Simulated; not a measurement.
Zone-centre modes in GaAs

Theory: DFT PBEsol, scalar-relativistic, plane waves, PAW. Settings: plane waves to 420 eV, k-mesh 12×12×4 (Γ-centred), Gaussian smearing 0.05 eV. No spin polarisation.

Zero of the scan (relaxed at this level; this wurtzite form isn't the usual structure):

```
Ga As
1.0
     3.98908    0.00000    0.00000
    -1.99454    3.45464    0.00000
     0.00000    0.00000   13.15267
Ga As
4 4
Direct
  0.33333 0.66667 0.50000
  0.33333 0.66667 0.00000
  0.66667 0.33333 0.25000
  0.66667 0.33333 0.75000
  0.33333 0.66667 0.18700
  0.33333 0.66667 0.68700
  0.66667 0.33333 0.43700
  0.66667 0.33333 0.93700
```

Harmonic modes by finite displacements of 0.02 Å, without the LO–TO term. The cell doubles the primitive one, so its zone centre also holds the primitive cell's point q = (0, 0, 1/2).

At this geometry, is the structure stable against these modes?

Yes: no mode is imaginary beyond 10 cm⁻¹, and only the three translations lie near zero.

List the wavenumbers in cm⁻¹.

0, 0, 0, 48, 48, 48, 48, 54, 54, 128, 128, 202, 232, 252, 252, 256, 256, 256, 256, 261, 263, 263, 266, 266.

Cost: 1 run of about 11 core-minutes, on Intel Xeon Processor @ 2.70GHz (shared hosts).